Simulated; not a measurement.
**LDA, PBE, PBEsol and r²SCAN on YSb**

```
Y Sb
1.0
     0.00000    3.10579    3.10579
     3.10579    0.00000    3.10579
     3.10579    3.10579    0.00000
Y Sb
1 1
Direct
  0.50000 0.50000 0.50000
  0.00000 0.00000 0.00000
```

Atoms are numbered in the order listed.

Conventional cell: a = 6.212 Å, b = 6.212 Å, c = 6.212 Å, α = 90.00°, β = 90.00°, γ = 90.00°. Around Y (atom 1) lie 6 Sb at 3.11 Å. Sb (atom 2) has 6 Y at 3.11 Å as nearest neighbours.

Structure from Materials Project entry mp-215 (possibly hypothetical), not relaxed further.

Spin–orbit coupling is left out, though it moves levels of the heavy atoms by tenths of an eV or more.

One fixed cell is solved with several functionals by full-potential LAPW, scalar-relativistically. A positive pressure means that the functional wants a larger cell.

Sampling and basis: a Γ-centred 10×10×10 k mesh, Fermi–Dirac smearing of 0.05 eV, basis error target 0.25 meV/atom, no spin polarisation.

```json
{"setting": "PBE", "P (GPa)": "-0.21", "lowest level at Γ above −25 eV, from the valence-band top or, without a gap, the Fermi level (eV)": "-22.95"}
{"setting": "LDA", "P (GPa)": "-4.45", "lowest level at Γ above −25 eV, from the valence-band top or, without a gap, the Fermi level (eV)": "-22.85"}
{"setting": "PBEsol", "P (GPa)": "-2.75", "lowest level at Γ above −25 eV, from the valence-band top or, without a gap, the Fermi level (eV)": "-22.85"}
{"setting": "r²SCAN", "P (GPa)": "-0.05", "lowest level at Γ above −25 eV, from the valence-band top or, without a gap, the Fermi level (eV)": "-23.91"}
```

Run times: 4 timed runs behind this (inputs of 2 atoms) needed 16 to 36 s of wall time each, on one thread (processor not recorded). The program was a development build.
